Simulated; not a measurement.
Crystal: CrAgS2.

```
Ag Cr S
1.0
     1.74870    1.00961    6.82700
    -1.74870    1.00961    6.82700
     0.00000   -2.01922    6.82700
Ag Cr S
1 1 2
Direct
  0.84400 0.84400 0.84400
  0.00000 0.00000 0.00000
  0.26590 0.26590 0.26590
  0.72870 0.72870 0.72870
```

Base run:

* Program: an electronic-structure code
* Functional: PBEsol
* Potentials or basis: all-electron LAPW, scalar-relativistic
* Cutoff: 265 eV (chosen from the basis error)
* Basis error allowed: 0.002 eV/atom
* k mesh: 9 × 9 × 9
* Occupations: fermi-dirac, width 0.05 eV
* Spin: collinear spin, ferromagnetic start
* Starting moments: [0.0, 3.0, 0.0, 0.0] μB

Its results: band gap on the k mesh 0.64 eV, indirect (least direct gap 0.79 eV); pressure -3.7 GPa; net moment 3.00 μB per cell; site moments Ag +0.02; Cr +2.91; S -0.02, -0.06 μB; largest force 0.577 eV/Å.

Question: The run is repeated on the same cell with these changes: functional from PBEsol to LDA. What comes out?

Answer: Band gap on the k mesh 0.44 eV, indirect (least direct gap 0.65 eV); pressure -7.1 GPa; net moment 3.00 μB per cell; site moments Ag +0.02; Cr +2.88; S -0.01, -0.05 μB; largest force 0.636 eV/Å.

LDA binds more tightly than PBEsol, so the same cell stands under less pressure.

Caveats: a cell with one magnetic atom can't hold antiferromagnetic order, which such compounds often take.

A k mesh can miss the band edges.

Wall-clock times with 4 atoms in the input: PBEsol band structure, 79 s; LDA band structure, 84 s. They ran on 4 threads of Arm Neoverse V2. Launch command: `dft run input.yaml --threads 4 --pin off --max-ram 12288MiB --backend cpu --events-out ev --progress --plain --runs-dir out`. This isn't a like-for-like benchmark. The hosts were shared, and the program was a development build.
